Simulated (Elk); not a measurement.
# ZnPt: a single-point run

Wanted: a converged single-point run for ZnPt, and a check of what comes out.

Computed with Elk 11.2.3 with local patches (DFT, AM05, all-electron APW+lo, Dirac cores, scalar-relativistic bands, unless a step's input says otherwise).

### 1 The structure to begin with

It takes space group P4/mmm (No. 123, tetragonal). Conventional cell: a = 2.864 Å, b = 2.864 Å, c = 3.510 Å, α = 90.00°, β = 90.00°, γ = 90.00°. Zn (site symmetry 4/mmm) has 8 Pt at 2.68 Å and 4 Zn at 2.86 Å as nearest neighbours. Pt (site symmetry 4/mmm) is surrounded by 8 Zn at 2.68 Å and 4 Pt at 2.86 Å.

Coordinates:

```xyz
2
Lattice="2.8640 0.0000 0.0000 0.0000 2.8640 0.0000 0.0000 0.0000 3.5100" Properties=species:S:1:pos:R:3 pbc="T T T"
Zn    1.4320    1.4320    1.7550
Pt    0.0000    0.0000    0.0000
```

### 2 The run

elk.in

```
tasks
  0
  110
  115
  21

xctype
  30

rgkmax
  6.5

gmaxvr
  12

lmaxapw
  9

lmaxo
  8

lmaxi
  3

nrmtscf
  2.5

nempty
  12

epspot
  1e-05

epsengy
  0.0001

maxscl
  50

swidth
  0.002

stype
  3

lradstp
  4

mixtype
  3

hmaxvr
  6

chgexs
  -1

tforce
  .false.

sppath
  './'

avec
  5.41217562093 0.00000000000 0.00000000000
  0.00000000000 5.41217562093 0.00000000000
  0.00000000000 0.00000000000 6.63293869744

atoms
  2
  'Zn.in'
  1
  0.500000000000 0.500000000000 0.500000000000   0.000 0.000 0.000
  'Pt.in'
  1
  0.000000000000 0.000000000000 0.000000000000   0.000 0.000 0.000

ngridk
  9 9 8

plot1d
  9 30
  0.0000000000 0.0000000000 0.0000000000
  0.0000000000 0.5000000000 0.0000000000
  0.5000000000 0.5000000000 0.0000000000
  0.0000000000 0.0000000000 0.0000000000
  0.0000000000 0.0000000000 0.5000000000
  0.0000000000 0.5000000000 0.5000000000
  0.5000000000 0.5000000000 0.5000000000
  0.0000000000 0.0000000000 0.5000000000
  0.0000000000 0.5000000000 0.0000000000
```

Elk's species files are used as shipped, but for the radius rmt:

```
Zn.in: 0.365148E-06    2.1400    37.9880    500    : rminsp, rmt, rmaxsp, nrmt
Pt.in: 0.226455E-06    2.4900    42.0382    700    : rminsp, rmt, rmaxsp, nrmt
```

Run with:

```sh
$ OMP_NUM_THREADS=1 elk
```

What happens when this is run?

This run ends as converged, with warnings (gndstate). Its log warns: «: core states of species 1 leak from the muffin-tin :   0.3810921673E-03»

The net charge is not the one intended, so the run treats another number of electrons.

As a rule, set the charge of the intended system.

Of two timed runs behind this (inputs of 2 atoms), the shorter took 71 s of wall time and the longer 79 s, on one thread of Arm Neoverse N1. The hosts were shared, so the times are rough.
